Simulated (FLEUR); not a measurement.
# TaRu (Cmmm) in FLEUR: further runs, part 2 of 2

FLEUR MaX-R8.1 (later development tree). The steps go on from the part before.

## 3. Equation of state, r2SCAN, 15.16 Å³/atom (volume scaled by 0.94)

Changes to inp.xml since step 2:

```diff
@@ -6,3 +6,3 @@
    <calculationSetup>
-      <cutoffs Kmax="4.32" Gmax="13.4" GmaxXC="13.4" numbands="0"/>
+      <cutoffs Kmax="4.45" Gmax="13.8" GmaxXC="13.8" numbands="0"/>
       <scfLoop itmax="80" minDistance="0.0001" maxIterBroyd="30" imix="Anderson" alpha="0.05" precondParam="0.0" spinf="2.0" sdNocoIR="T"/>
@@ -27,3 +27,3 @@
       <xi:include xmlns:xi="http://www.w3.org/2001/XInclude" href="sym.xml"> </xi:include>
-      <bulkLattice scale="1.0">
+      <bulkLattice scale="0.9795861087">
          <bravaisMatrix>
@@ -37,3 +37,3 @@
       <species name="Tantalum (Ta)" element="Ta" atomicNumber="73">
-         <mtSphere radius="2.38" gridPoints="787" logIncrement="0.017"/>
+         <mtSphere radius="2.31" gridPoints="787" logIncrement="0.017"/>
          <atomicCutoffs lmax="10" lnonsphr="10"/>
@@ -52,3 +52,3 @@
       <species name="Ruthenium (Ru)" element="Ru" atomicNumber="44">
-         <mtSphere radius="2.27" gridPoints="751" logIncrement="0.017"/>
+         <mtSphere radius="2.2" gridPoints="751" logIncrement="0.017"/>
          <atomicCutoffs lmax="9" lnonsphr="9"/>
```

Potentials or basis: all-electron, FLAPW.

The run is started by

```
$ inpgen -f crystal.txt -profile fastHighL
$ # inp.xml edited to the form shown
$ fleur_MPI
```

Wall time 2.8 min (1 thread of Arm Neoverse V1, shared host); peak memory 0.11 GiB.

The run converged. Its results:

```
Free energy                                           : -548496.3947 eV
Band gap on the k mesh                                : none (metal or under the smearing width)
Valence electrons inside the program's atomic spheres : Ta 24.32; Ru 13.75 (radii Ta 2.31, Ru 2.2 bohr)
```

Caveat: the meta-GGA is that of a development version, with a GGA for the radial functions and cores and without core tails.

## 4. Equation of state, r2SCAN, 15.48 Å³/atom (volume scaled by 0.96)

Changes to inp.xml since step 3:

```diff
@@ -27,3 +27,3 @@
       <xi:include xmlns:xi="http://www.w3.org/2001/XInclude" href="sym.xml"> </xi:include>
-      <bulkLattice scale="0.9795861087">
+      <bulkLattice scale="0.9864848297">
          <bravaisMatrix>
```

The run is started by

```
$ inpgen -f crystal.txt -profile fastHighL
$ # inp.xml edited to the form shown
$ fleur_MPI
```

It took 2.9 min on 1 thread of Arm Neoverse V1, shared host; peak memory 0.11 GiB.

It converged, with:

```yaml
Free_energy: -548496.4286 eV
Band_gap_on_the_k_mesh: none (metal or under the smearing width)
Valence_electrons_inside_the_program's_atomic_spheres: Ta 24.28; Ru 13.73 (radii Ta 2.31, Ru 2.2 bohr)
```

Caveat: the meta-GGA is that of a development version, with a GGA for the radial functions and cores and without core tails.

## 5. Equation of state, r2SCAN, 16.12 Å³/atom

Changes to inp.xml since step 4:

```diff
@@ -27,3 +27,3 @@
       <xi:include xmlns:xi="http://www.w3.org/2001/XInclude" href="sym.xml"> </xi:include>
-      <bulkLattice scale="0.9864848297">
+      <bulkLattice scale="1.0000000000">
          <bravaisMatrix>
```

The run is started by

```
$ inpgen -f crystal.txt -profile fastHighL
$ # inp.xml edited to the form shown
$ fleur_MPI
```

Run time: 3 min. Hardware: 1 thread of Arm Neoverse V1, shared host; peak memory 0.11 GiB.

Results (log left out):

```
Free energy                                           : -548496.4288 eV
Band gap on the k mesh                                : none (metal or under the smearing width)
Valence electrons inside the program's atomic spheres : Ta 24.22; Ru 13.68 (radii Ta 2.31, Ru 2.2 bohr)
```

Caveat: the meta-GGA is that of a development version, with a GGA for the radial functions and cores and without core tails.

## 6. Equation of state, r2SCAN, 16.77 Å³/atom (volume scaled by 1.04)

Changes to inp.xml since step 5:

```diff
@@ -27,3 +27,3 @@
       <xi:include xmlns:xi="http://www.w3.org/2001/XInclude" href="sym.xml"> </xi:include>
-      <bulkLattice scale="1.0000000000">
+      <bulkLattice scale="1.0131594038">
          <bravaisMatrix>
```

Potentials or basis: all-electron, FLAPW.

The run is started by

```
$ inpgen -f crystal.txt -profile fastHighL
$ # inp.xml edited to the form shown
$ fleur_MPI
```

It took 3.1 min on 1 thread of Arm Neoverse V1, shared host; peak memory 0.12 GiB.

The run converged. Its results:

- Free energy: -548496.3532 eV
- Band gap on the k mesh: none (metal or under the smearing width)
- Valence electrons inside the program's atomic spheres: Ta 24.15; Ru 13.64 (radii Ta 2.31, Ru 2.2 bohr)

Caveat: the meta-GGA is that of a development version, with a GGA for the radial functions and cores and without core tails.

## 7. Equation of state, r2SCAN, 17.09 Å³/atom (volume scaled by 1.06)

Changes to inp.xml since step 6:

```diff
@@ -27,3 +27,3 @@
       <xi:include xmlns:xi="http://www.w3.org/2001/XInclude" href="sym.xml"> </xi:include>
-      <bulkLattice scale="1.0131594038">
+      <bulkLattice scale="1.0196128224">
          <bravaisMatrix>
```

The run is started by

```
$ inpgen -f crystal.txt -profile fastHighL
$ # inp.xml edited to the form shown
$ fleur_MPI
```

It took 3.2 min on 1 thread of Arm Neoverse V1, shared host; peak memory 0.12 GiB.

It converged, with:

```
Free energy                                           : -548496.2915 eV
Band gap on the k mesh                                : none (metal or under the smearing width)
Valence electrons inside the program's atomic spheres : Ta 24.13; Ru 13.62 (radii Ta 2.31, Ru 2.2 bohr)
```

Caveat: the meta-GGA is that of a development version, with a GGA for the radial functions and cores and without core tails.

## 8. Equation of state, r2SCAN

Potentials or basis: all-electron, FLAPW.

This step only gathers the single runs of the series.

What came out:

* Equilibrium volume: 15.80 Å³/atom
* Bulk modulus at fixed shape and positions: 256 GPa

Energy against volume, from the lowest point:
```
volume (Å³/atom)  energy (meV/atom)
          15.155              17.08
          15.477               0.09
          16.122               0.00
          16.767              37.84
          17.090              68.67
```

Caveat: the meta-GGA is that of a development version, with a GGA for the radial functions and cores and without core tails; the cell was scaled at fixed shape and fractional positions, which overstates the stiffness of a crystal with free parameters, most of all of layers and chains.
